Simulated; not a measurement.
Crystal: TiNCl.

```
CELL_PARAMETERS angstrom
3.25800 0.00000 0.00000
0.00000 3.93700 0.00000
0.00000 0.00000 7.80300
ATOMIC_POSITIONS crystal
Ti 0.50000 0.00000 0.90000
Ti 0.00000 0.50000 0.10000
Cl 0.00000 0.00000 0.67000
Cl 0.50000 0.50000 0.33000
N 0.00000 0.00000 0.05000
N 0.50000 0.50000 0.95000
```

Base run:

* Program: an electronic-structure code
* Functional: HSE06
* Potentials or basis: built-in PAW
* Cutoff: 420 eV
* Density cutoff: 1680 eV
* k mesh: 6 × 4 × 2
* Occupations: fixed
* Spin: no spin polarisation

Its results: band gap on the k mesh 1.62 eV, direct; largest force 0.761 eV/Å.

**Question.** The run is repeated on the same cell with these changes: functional from HSE06 to PBE0; level from hse06 to pbe0. What comes out?

**Answer.** Band gap on the k mesh 2.29 eV, direct; largest force 0.762 eV/Å.

Caveats: the PAW data sets come from PBE, with cores solved anew for the run's functional, which leaves a small shift of forces and pressure.

Not every run made on this cell is shown here.

Wall times with 6 atoms in the input: PBE0 band structure, 45 s; HSE06 band structure, 47 s. They ran on one NVIDIA H100 GPU, with 2 threads of AMD EPYC 7R13 (Zen 3). This isn't a like-for-like benchmark. The hosts were shared with other jobs. The program was a development build.
